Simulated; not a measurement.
**What spin–orbit coupling does to the bands of SnP**

```yaml
crystal:
  lattice:
    - [-1.92034, 1.92034, 3.03504]
    - [1.92034, -1.92034, 3.03504]
    - [1.92034, 1.92034, -3.03504]
  atoms:
    - { symbol: Sn, position: [0.00061, 0.00061, 0.00000] }
    - { symbol: P, position: [0.57139, 0.57139, 0.00000] }
```

Atom numbers follow the list: Sn1, P2.

Conventional cell: a = 3.841 Å, b = 3.841 Å, c = 6.070 Å, α = 90.00°, β = 90.00°, γ = 90.00°. Around Sn (atom 1) lie 5 P at 2.61 to 2.75 Å. P (atom 2) is surrounded by 5 Sn at 2.61 to 2.75 Å.

Structure from Materials Project entry mp-7526 (possibly hypothetical), not relaxed further.

Methods: DFT, PBE, all-electron LAPW, scalar-relativistic; DFT, PBE, all-electron LAPW, Dirac equation with spin-orbit coupling.

The runs use a Γ-centred 12×12×12 k mesh, Fermi–Dirac smearing of 0.08 eV, basis error target 0.5 meV/atom, no spin polarisation.

Levels between -6 and 2 eV, each run counted from its own valence-band top where it has a gap, else its Fermi level. Scalar levels are listed once for both spins; with the coupling every spinor state is counted. Levels near the edges of the range can cross them.

Q: At Γ (0.000, 0.000, 0.000) the scalar-relativistic levels are -2.00, -1.52 (×2), -1.06. What are they with spin–orbit coupling?

A: -1.99 (×2), -1.62 (×2), -1.45 (×2), -1.05 (×2).

Q: At S (0.350, 0.650, -0.350) the scalar-relativistic levels are -5.16, -2.23, -0.33. What are they with spin–orbit coupling?

A: -5.21, -5.11, -2.24, -2.23, -0.36, -0.29.

Time and hardware: of two timed runs behind this (inputs of 2 atoms), the shorter needed 64 s of wall time and the longer 5.8 min, on one thread (processor not recorded). The program was a development build.
